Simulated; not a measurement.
# Ta2C: equation of state

An exercise on one series of results from a longer session: the logs are not shown, and one member is left open.

Program: an electronic-structure code. Level of theory: DFT LDA, scalar-relativistic. These are calculated values, not measurements.

## Starting point

Symmetry: P-3m1, No. 164, trigonal system. The conventional cell has a = 3.106 Å, b = 3.106 Å, c = 4.946 Å, α = 90.00°, β = 90.00°, γ = 120.00°. Ta (site symmetry 3m) is surrounded by 3 C at 2.18 Å. Around C (site symmetry -3m) lie 6 Ta at 2.18 Å.

Coordinates:

```cif
data_structure
_symmetry_space_group_name_H-M 'P-3m1'
_symmetry_Int_Tables_number 164
_cell_length_a 3.1059
_cell_length_b 3.1059
_cell_length_c 4.9464
_cell_angle_alpha 90.000
_cell_angle_beta 90.000
_cell_angle_gamma 120.000
_cell_volume 41.32
loop_
_atom_site_label
_atom_site_type_symbol
_atom_site_symmetry_multiplicity
_atom_site_Wyckoff_symbol
_atom_site_fract_x
_atom_site_fract_y
_atom_site_fract_z
_atom_site_occupancy
Ta1 Ta 2 d 0.33333 0.66667 0.25201 1
C1 C 1 a 0.00000 0.00000 0.00000 1
```

The file gives the conventional cell by its symmetry; the runs use the cell typed in the input.

Atoms are numbered in the order of the input: Ta1, Ta2, C3.

The first run:

Input file input.yaml:

```yaml
crystal:
  lattice:
    - [3.0639239581, 0.0, 0.0]
    - [-1.5319619791, 2.653435983, 0.0]
    - [0.0, 0.0, 4.8795485618]
  atoms:
    - { symbol: Ta, position: [0.3333333333, 0.6666666667, 0.25201] }
    - { symbol: Ta, position: [0.6666666667, 0.3333333333, 0.74799] }
    - { symbol: C, position: [0.0, 0.0, 0.0] }
kpoints:
  mp_grid: { grid: [15, 15, 8] }
  band_path:
    path:
      - [0.0, 0.0, 0.0]
      - [0.5, 0.0, 0.0]
      - [0.3333333333, 0.3333333333, 0.0]
      - [0.0, 0.0, 0.0]
      - [0.0, 0.0, 0.5]
      - [0.5, 0.0, 0.5]
      - [0.3333333333, 0.3333333333, 0.5]
      - [0.0, 0.0, 0.5]
      - [0.5, 0.0, 0.5]
    npoints: 5
scf:
  occupations: { method: fermi_dirac, width: 0.03 }
hamiltonian:
  xc: lda
  pseudopotentials: { kind: all_electron, lapw: { basis_error: 0.001 } }
output:
  forces: true
  stress: true
  eigenvalues: true
```

The run is started by

```sh
> dft run input.yaml --threads 1 --pin off --max-ram 4096MiB --backend cpu --events-out ev --progress --plain --runs-dir out
```

Steps of the session up to this table: Volume × 0.96, LAPW; Volume × 0.96, PAW; Volume × 0.96, crystal datasets; Volume × 0.99, LAPW; Volume × 0.99, PAW; Volume × 0.99, crystal datasets; Volume × 1.02, LAPW; Volume × 1.02, PAW; Volume × 1.02, crystal datasets; Volume × 1.06, LAPW; Volume × 1.06, PAW; Volume × 1.06, crystal datasets.

One of the session's tables, all rows but one given; the rest of the session is left out.

It belongs to the step «The equation of state». 

| method | volume (Å³/atom) | pressure (GPa) | largest force (eV/Å) |
| --- | --- | --- | --- |
| LAPW | 13.223 | 3.40 | 0.288 |
| LAPW | 13.637 | -5.67 | 0.000 |
| LAPW | 14.050 | -13.42 | 0.255 |
| LAPW | 14.601 | -22.02 | 0.551 |
| PAW | 13.223 | 3.61 | 0.297 |
| PAW | 13.637 | -5.57 | 0.006 |
| PAW | 14.050 | -13.40 | 0.252 |
| PAW | 14.601 | -22.07 | 0.551 |
| crystal datasets | 13.223 | 3.40 | 0.289 |
| crystal datasets | 13.637 | ? | ? |
| crystal datasets | 14.050 | -13.43 | 0.254 |
| crystal datasets | 14.601 | -22.02 | 0.551 |

Estimate the missing values for crystal datasets, 13.637.

As computed: pressure (GPa): -5.67; largest force (eV/Å): 0.001.

To keep in mind: Shape and positions are held, so a fully relaxed modulus can be lower. Warnings in the runs' records: gradients without spin orbit, crystal datasets made.

Run times: 12 timed runs behind this (inputs of 3 atoms) took 5.3 s to 3.5 min of wall time each (median 66 s), on one thread of Arm Neoverse V1 or Intel Xeon Platinum 8488C (Sapphire Rapids). The hosts were shared with other jobs. The program was a development build.
